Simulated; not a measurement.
# NbRh: the effect of functional

The system is NbRh.

```
Rh Nb
1.0
     2.82293    0.00000    0.00000
     0.00000    2.82293    0.00000
     0.00000    0.00000    3.78344
Rh Nb
1 1
Direct
  0.50000 0.50000 0.50000
  0.00000 0.00000 0.00000
```

The cell isn't the ideal one: volume scaled by 0.98.

Alike in all runs:

```yaml
Program: an electronic-structure code
Task: single point
Potentials_or_basis: built-in PAW
k_mesh: 9 × 9 × 7
Occupations: fermi-dirac, width 0.05 eV
Spin: no spin polarisation
```

One run gave: pressure -1.1 GPa. Which functional did it use?
A. PBEsol
B. r2SCAN
C. LDA

C.

| functional | cutoff | pressure (GPa) |
| --- | --- | --- |
| LDA | 420 eV (not typed: the program's choice for these potentials) | -1.1 |
| PBEsol | 420 eV (not typed: the program's choice for these potentials) | 4.0 |
| r2SCAN | 500 eV (not typed: the program's choice for these potentials) | 8.9 |

Caveats: the PAW data sets come from PBE, with cores solved anew for the run's functional, which leaves a small shift of forces and pressure.

Wall times with 2 atoms in the input: LDA single point, 1.7 s; PBEsol single point, 2.1 s; r2SCAN single point, 3.4 s. They ran on 2 threads of AMD EPYC (Zen 3). Each time covers all that its run computed. The hosts were shared, and the program was a development build.
